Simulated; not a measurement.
Set up this calculation, as the native input.

```
Task                : single point
Functional          : PBE
Potentials or basis : built-in PAW
Cutoff              : 420 eV (not typed: the program's choice for these potentials)
k mesh              : 8 × 8 × 5
Occupations         : gaussian, width 0.026 eV
Spin                : no spin polarisation
```

Te2Pd (Merenskyite):

```
CELL_PARAMETERS angstrom
4.03650 0.00000 0.00000
-2.01825 3.49571 0.00000
0.00000 0.00000 5.12620
ATOMIC_POSITIONS crystal
Te 0.66667 0.33333 0.75000
Te 0.33333 0.66667 0.25000
Pd 0.00000 0.00000 0.00000
```

These files were run (other wordings do the same):

input.yaml

```yaml
crystal:
  lattice:
    - [4.0365, 0.0, 0.0]
    - [-2.01825, 3.4957115424, 0.0]
    - [0.0, 0.0, 5.1262]
  atoms:
    - { symbol: Te, position: [0.6666666667, 0.3333333333, 0.75] }
    - { symbol: Te, position: [0.3333333333, 0.6666666667, 0.25] }
    - { symbol: Pd, position: [0.0, 0.0, 0.0] }
hamiltonian:
  xc: pbe
  pseudopotentials: { kind: paw }
kpoints:
  mp_grid: { grid: [8, 8, 5] }
scf:
  occupations: { method: gaussian, width: 0.026 }
output:
  forces: true
  stress: true
  eigenvalues: true
  write_density: true
  write_potential: true
  elf: true
  volumetric_format: npy
```

Potentials or basis: built-in PAW.

Launch:

```sh
$ dft run input.yaml --threads 2 --pin off --max-ram 5632MiB --backend cpu --events-out ev --progress --plain --runs-dir out
```

It gave:

The pressure is 6.9 GPa and the largest force is 0.941 eV/Å. The band gap on the k mesh is none (metal or under the smearing width).

Caveat: the cell's inner coordinates are idealised or old, which leaves forces on the atoms.

Run time: 8.9 s on 2 threads of Intel(R) Xeon(R) Processor @ 2.50GHz (Skylake/Cascade Lake), with other jobs on the host, peak memory 0.41 GiB.
